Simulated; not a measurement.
Computed with DFT, PBE, PAW with the program's default frozen-core files, scalar-relativistic.

Fixed geometries (conventional cell, sites, source; prototypes and MP cells may be hypothetical) and settings:

MoN2: P-3m1, a = 2.99 Å, b = 2.99 Å, c = 5.53 Å, α = 90.00°, β = 90.00°, γ = 120.00°; Mo 1a (0.000 0.000 0.000), N 2d (0.333 0.667 0.191); CdI2 type, relaxed by us; 14×14×8 k mesh, smearing 0.03 eV, no spin
HfBrN: Pmmn, a = 3.56 Å, b = 4.12 Å, c = 8.64 Å, α = 90.00°, β = 90.00°, γ = 90.00°; Hf 2b (0.000 0.500 0.100), Br 2a (0.500 0.500 0.339), N 2a (0.500 0.500 0.959); COD 1532008, reported; 6×5×3 k mesh, smearing 0.01 eV, no spin
Ta2N: P-3m1, a = 3.11 Å, b = 3.11 Å, c = 4.87 Å, α = 90.00°, β = 90.00°, γ = 120.00°; Ta 2d (0.667 0.333 0.745), N 1a (0.000 0.000 0.000); MP-relaxed cell mp-10196; 15×15×9 k mesh, smearing 0.05 eV, no spin
H4BrN: P-43m, a = 4.00 Å, b = 4.00 Å, c = 4.00 Å, α = 90.00°, β = 90.00°, γ = 90.00°; H 4e (0.148 0.148 0.148), Br 1b (0.500 0.500 0.500), N 1a (0.000 0.000 0.000); COD 1008127, reported; 5×5×5 k mesh, smearing 0.02 eV, no spin

Semilocal functionals give too small gaps and can close them; gaps under 0.4 eV may also close off the mesh.

Spin–orbit coupling is left out, though it moves levels of the heavy atoms by tenths of an eV or more.

The table gives the Bader charge on N.

| compound | charge | gap |
| --- | --- | --- |
| MoN2 (P-3m1) | -1.10 e | none |
| HfBrN (Pmmn) | -1.69 e | 2.08 eV |
| Ta2N (P-3m1) | -1.79 e | none |
| H4BrN (P-43m) | -1.12 e | 4.22 eV |

Run times: 4 timed runs behind this (inputs of 3 to 6 atoms) took 29 to 58 s of wall time each, on 1 to 2 threads (processor not recorded). The program was a development build.
